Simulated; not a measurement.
**Calculated with an electronic-structure code: BI3, relaxation**

The command:

```bash
dft run input.yaml --threads 2 --pin off --max-ram 3584MiB --backend cpu --events-out ev --progress --plain --runs-dir out
```

The input file (plane waves):

```yaml
crystal:
  lattice:
    - [6.995566, 0.0, 0.0]
    - [-3.497783, 6.058341, 0.0]
    - [0.0, 0.0, 7.369115]
  atoms:
    - { symbol: B, position: [0.3333, 0.6667, 0.25] }
    - { symbol: B, position: [0.6666, 0.3333, 0.75] }
    - { symbol: I, position: [0.0393, 0.357, 0.25] }
    - { symbol: I, position: [0.6823, 0.0393, 0.75] }
    - { symbol: I, position: [0.643, 0.6823, 0.25] }
    - { symbol: I, position: [0.9607, 0.643, 0.75] }
    - { symbol: I, position: [0.3177, 0.9607, 0.25] }
    - { symbol: I, position: [0.357, 0.3177, 0.75] }
  symmetry: { tolerance: 0.0003 }
kpoints:
  mp_grid: { grid: [4, 4, 4], shift: [0, 0, 0] }
magnetization:
  spin_polarized: false
scf:
  occupations: { method: cold, width: 0.0444 }
  lower_state_search: "off"
hamiltonian:
  pseudopotentials: { kind: paw }
  xc: pbe
basis:
  ecutwfc: 420
  fft_grid_basis: typed
relax:
  max_steps: 80
  cell: { p_target: 0.0 }
output:
  forces: true
  stress: true
  eigenvalues: true
  bader: true
  populations: true
  elf: true
  write_potential: true
  volumetric_format: npy
  dos:
    e_range: [-12, 8]
    de: 0.05
    projected: { site_lists: { B: [B], I: [I] } }
  write_density: true
checkpoint:
  read: saved_state
```

Origin of the cell: a database entry, scaled a little.

The saved state is a converged single point of the same cell.

Steps («new basis» is an SCF on plane waves selected anew at the same cell):

```tsv
step	ΔF (meV/atom)	max force component (eV/Å)	P (GPa)	volume (Å³)	SCF iterations	step was
1	0.0	0.166	1.28	312.31	6	accepted
2	-17.1	0.036	0.38	349.55	6	accepted
3	-21.1	0.026	0.15	373.56	6	accepted
4	-22.0	0.007	0.02	385.33	7	accepted
5	-22.0	0.001	0.00	389.31	8	accepted
6	-24.7	0.002	0.07	389.31	9	new basis
7	-25.0	0.007	0.03	400.12	6	accepted
8	-25.0	0.003	0.01	413.42	7	accepted
9	-25.0	0.003	-0.01	417.49	8	accepted
10	-24.9	0.001	-0.01	419.58	7	accepted
11	-25.5	0.000	-0.02	419.58	9	new basis
```

The starting structure.

Space group P6_3/m (No. 176); the run's cell has a = 6.996 Å, b = 6.996 Å, c = 7.369 Å, α = 90.00°, β = 90.00°, γ = 120.00°. Shortest distances: B–I 2.11 Å.

After:

Space group P6_3/m (No. 176); the run's cell has a = 7.577 Å, b = 7.577 Å, c = 8.439 Å, α = 90.00°, β = 90.00°, γ = 120.00°. Shortest distances: B–I 2.13 Å.

```yaml
crystal:
  lattice:
    - [7.57718, 0.00000, 0.00000]
    - [-3.78859, 6.56203, 0.00000]
    - [0.00000, 0.00000, 8.43856]
  atoms:
    - { symbol: B, position: [0.33333, 0.66667, 0.25000] }
    - { symbol: B, position: [0.66667, 0.33333, 0.75000] }
    - { symbol: I, position: [0.07293, 0.36892, 0.25000] }
    - { symbol: I, position: [0.70401, 0.07293, 0.75000] }
    - { symbol: I, position: [0.63108, 0.70401, 0.25000] }
    - { symbol: I, position: [0.92707, 0.63108, 0.75000] }
    - { symbol: I, position: [0.29599, 0.92707, 0.25000] }
    - { symbol: I, position: [0.36892, 0.29599, 0.75000] }
```

- Free energy lowered by: 25.5 meV/atom
- Volume change: 34.35 %
- Final pressure: -0.02 GPa
- Relaxation steps listed: 11

Caveats: no spin-orbit coupling, though heavy elements are present; the relaxation held the start's symmetry, so the end may be a saddle point.

The run took 4.9 min on 2 threads of AMD EPYC 7R43 64-Core Processor (Zen 3) (shared host), peak memory 0.91 GiB, from a saved density.
